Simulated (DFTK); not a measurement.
BeSe in DFTK: convergence with k mesh

The system is BeSe.

```
CELL_PARAMETERS angstrom
0.00000 2.53500 2.53500
2.53500 0.00000 2.53500
2.53500 2.53500 0.00000
ATOMIC_POSITIONS crystal
Se 0.75000 0.75000 0.75000
Be 0.00000 0.00000 0.00000
```

```yaml
Program: DFTK 0.8.2
Task: convergence study
Functional: LDA
Potentials_or_basis: dojo.nc.sr.lda.v0_4_1.standard.upf (LDA)
Cutoff: 1197 eV
k_mesh: 1 × 1 × 1
Occupations: fermi-dirac, width 0.1 eV
Spin: collinear spin, ferromagnetic start
Starting_moments: "[0.5, 0.0] μB"
```

These are the settings of the first run; the series varies k mesh, with any setting tied to it.

Hardware: 1 thread of Intel(R) Xeon(R) 6975P-C (Granite Rapids), with other jobs on the host.

Task: The values tried are 1 × 1 × 1, 3 × 3 × 3, 4 × 4 × 4, 5 × 5 × 5, 7 × 7 × 7, 8 × 8 × 8, 10 × 10 × 10, 12 × 12 × 12, loosest first. From which on does the energy stay within 1 meV/atom of the tightest run that finished?

Result: From 7 × 7 × 7 on.

```tsv
k mesh	energy less the tightest run, at zero smearing (meV/atom)	pressure (GPa)	gap on the mesh (eV)	SCF cycles
1 × 1 × 1	8182.59	80.77	3.938	12
3 × 3 × 3	156.81	2.71	2.998	9
4 × 4 × 4	35.46	1.14	2.369	9
5 × 5 × 5	9.02	0.75	2.651	9
7 × 7 × 7	0.72	0.61	2.530	10
8 × 8 × 8	0.22	0.59	2.390	10
10 × 10 × 10	0.02	0.59	2.390	10
12 × 12 × 12	0.00	0.59	2.390	10
```

Against the tightest run, the pressure stays within 0.1 GPa from 7 × 7 × 7 on; the gap on the mesh stays within 0.01 eV from 8 × 8 × 8 on. Meshes of other sizes hit other points, so gaps and Fermi surfaces needn't settle smoothly. The tightest run that finished is the yardstick and may itself not be fully converged.

Run times: 8 timed runs behind this needed 8.8 s to 4.1 min of wall time each (median 53 s), on one thread of Intel Xeon 6975P-C (Granite Rapids). Launch command: `julia --threads=1 run.jl`. The machines were shared, so the times are rough.
